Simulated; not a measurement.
Runs of the program on MnPt. Symmetry: P4/mmm, No. 123, tetragonal system. Conventional cell: a = 2.830 Å, b = 2.830 Å, c = 3.660 Å, α = 90.00°, β = 90.00°, γ = 90.00°. Around Pt (site symmetry 4/mmm) lie 8 Mn at 2.71 Å and 4 Pt at 2.83 Å. Around Mn (site symmetry 4/mmm) lie 8 Pt at 2.71 Å and 4 Mn at 2.83 Å.

```csv
task,level,cell,k mesh,cutoff (eV),smearing,gap on the mesh (eV),pressure (GPa),moment (μB)
single point,PBE,as given,9 × 9 × 7,266,gaussian 0.023 eV,none,4.4,4.16
elastic constants,LDA,as given,7 × 7 × 5,285,fermi-dirac 0.05 eV,none,-11.4,(a)
single point,PBE,as given,9 × 9 × 7,266,gaussian 0.018 eV,none,4.4,4.16
relaxation of cell and atoms,RPBE+D4,relaxed,9 × 9 × 7,-,fermi-dirac 0.05 eV,-,0.0,4.43
single point,PBE,as given,9 × 9 × 7,266,gaussian 0.017 eV,none,(b),4.15
```

Alike in all rows: potentials or basis all-electron LAPW, scalar-relativistic; spin collinear, ferromagnetic start; basis error allowed 0.001 eV/atom.

Task: Estimate the missing entries.

Result: (a) 4.01; (b) 4.3.

Caveats: the k mesh is thin for a metal, which can move the energy by tens of meV per atom (some runs); a metal's response needs a denser mesh (some runs); the cell is more than 3 GPa from zero pressure, which shifts response properties (some runs); elastic constants of metals need much finer meshes, so these are rough (some runs).

A k mesh can miss the band edges, and the runs leave out spin-orbit coupling on Pt.

A gap of «none» marks a metal or a gap under the smearing width.

Wall times with 2 atoms in the input: PBE single point (3 runs), 15 to 16 s each; RPBE+D4 cell relaxation, 60 s; LDA elastic-constant run, 90 s. They ran on 2 threads of Intel Xeon 6975P-C (Granite Rapids). Launch command: `dft run input.yaml --threads 2 --pin off --max-ram 6144MiB --backend cpu --events-out ev --progress --plain --runs-dir out`. This isn't a like-for-like benchmark. The hosts were shared, so the times are rough. The program was a development build.
